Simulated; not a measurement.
# CaF2: a vibration from a frozen displacement

The calculation used DFT LDA, scalar-relativistic, plane waves, PAW. Settings: plane waves to 420 eV, k-mesh 6×6×8 (Γ-centred), Gaussian smearing 0.05 eV. No spin polarisation. Energies are free energies at this smearing, counted from the undisturbed cell; pressure is positive in compression.

Reference structure (relaxed at this level; this form isn't the usual structure):

```yaml
crystal:
  lattice:
    - [3.61978, 0.00000, 0.00000]
    - [0.00000, 3.61978, 0.00000]
    - [0.00000, 0.00000, 2.91990]
  atoms:
    - { symbol: Ca, position: [0.00000, 0.00000, 0.50000] }
    - { symbol: F, position: [0.00000, 0.50000, 0.00000] }
    - { symbol: F, position: [0.50000, 0.00000, 0.00000] }
```

Every Ca atom is moved by x along the Cartesian unit vector (0.000, 0.000, 1.000); the cell and all other atoms stay fixed. The cell's volume is 38.26 Å³; the moved atoms weigh 40.078 u together and the others 37.997 u. Some rows repeat others by symmetry and weren't run.

```
  x (Å)  ΔE (meV/cell) total force on the moved atoms along the move (eV/Å) pressure (GPa)
-0.2000          93.63                                                0.9687          2.2785
-0.1750          71.10                                                0.8346          1.7475
-0.1500          51.85                                                0.7055          1.2873
-0.1250          35.78                                                0.5808          0.8981
-0.1000          22.78                                                0.4599          0.5798
-0.0750          12.76                                                0.3421          0.3323
-0.0500           5.66                                                0.2267          0.1556
-0.0250           1.41                                                0.1130          0.0496
 0.0000           0.00                                                0.0000          0.0142
 0.0250           1.41                                               -0.1130          0.0496
 0.0500           5.66                                               -0.2267          0.1556
 0.0750          12.76                                               -0.3421          0.3323
 0.1000          22.78                                               -0.4599          0.5798
 0.1250          35.78                                               -0.5808          0.8981
 0.1500          51.85                                               -0.7055          1.2873
 0.1750          71.10                                               -0.8346          1.7475
 0.2000          93.63                                               -0.9687          2.2785
```

Task: What frequency belongs to this motion?

Result: The force constant is k = −dF/dx = 4.520 eV/Å², from the parabola through x = -0.0250, 0 and 0.0250. In every cell the moved atoms swing against the rest, so the mass is μ = m₁m₂/(m₁ + m₂) = 19.505 u, and ν̃ = 521.5 cm⁻¹ × √(|k|/μ) = 251 cm⁻¹. To first order in x, and within 1 %, the force on every atom lies along the move and, within each of the two groups, in proportion to the atom's mass, so this is itself a mode at the zone centre of this cell, taken without macroscopic field (the transverse frequency in a polar insulator).

Task: How far does the harmonic law reach?

Result: At x = -0.200 Å, kx²/2 = 90.40 meV against the computed 93.63 meV (+3.6 %): the well is still close to harmonic there.

Task: The pressure changes with x². What does that say about the frequency under compression?

Result: With E = k(V)x²/2, k ∝ V^(−2γ) and x scaling with the cell as V^(1/3), P − P0 = −∂E/∂V = (2γ − 2/3) ΔE/V. At x = 0.0500 Å, V(P − P0) = 38.26 × 0.14134 / 160.2 eV = 33.75 meV and ΔE = 5.66 meV, so γ = 1/3 + V(P − P0)/(2ΔE) = 3.32. This is the Grüneisen parameter of the motion under uniform scaling of the cell: shrinking the cell evenly by 1 % in volume raises the frequency by about 3.32 %.

Run times: 9 of the runs behind this (LDA single point; inputs of 3 atoms) took 3.2 to 7.6 s of wall time each (median 4.9 s), on one thread of AMD EPYC (Zen 3). Launch command: `dft run input.yaml --threads 1 --pin off --max-ram 2560MiB --backend cpu --events-out ev --progress --plain --runs-dir out`. The hosts were shared, and the program was a development build.
